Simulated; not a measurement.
NiO2: the effect of functional

NiO2:

```xyz
3
Lattice="2.4698 -1.4256 0.0000 2.4698 1.4256 0.0000 -1.6285 0.0000 4.5849" Properties=species:S:1:pos:R:3 pbc="T T T"
Ni    0.0000    0.0000    0.0000
O     0.0419    0.0000    3.5258
O     3.2692    0.0000    1.0591
```

The cell isn't the ideal one: volume scaled by 1.04.

Alike in all runs:

| Item | Value |
| --- | --- |
| Program | unnamed code |
| Task | single point |
| Potentials or basis | all-electron LAPW, scalar-relativistic |
| Basis error allowed | 0.002 eV/atom |
| k mesh | 11 × 11 × 6 |
| Occupations | fermi-dirac, width 0.05 eV |
| Spin | collinear spin, ferromagnetic start |
| Starting moments | [1.0, 0.0, 0.0] μB |

```tsv
functional	cutoff	gap on the mesh (eV)	pressure (GPa)	largest force (eV/Å)
LDA	405 eV (chosen from the basis error)	0.58	-28.3	2.75
PBEsol	406 eV (chosen from the basis error)	?	?	?
r2SCAN	406 eV (chosen from the basis error)	1.10	-23.4	2.55
```

What does the run with functional PBEsol give?

gap on the mesh 0.65 eV; pressure -22.3 GPa; largest force 2.44 eV/Å.

Caveats: an odd mesh through Γ misses points on the zone boundary, where band edges often lie; forces of over 1 eV/Å show positions far from the minimum, so gaps and moduli don't describe the material at rest; the starting moments weren't kept.

Runs at the PBE level aren't shown here.

Wall-clock times with 3 atoms in the input: LDA single point, 55 s; PBEsol single point, 59 s; r2SCAN single point, 1.7 min. They ran on 4 threads of Intel Xeon at 2.7 GHz. Launch command: `dft run input.yaml --threads 4 --pin off --max-ram 12288MiB --backend cpu --events-out ev --progress --plain --runs-dir out`. Each time covers all that its run computed. The hosts were shared, so the times are rough. The program was a development build.
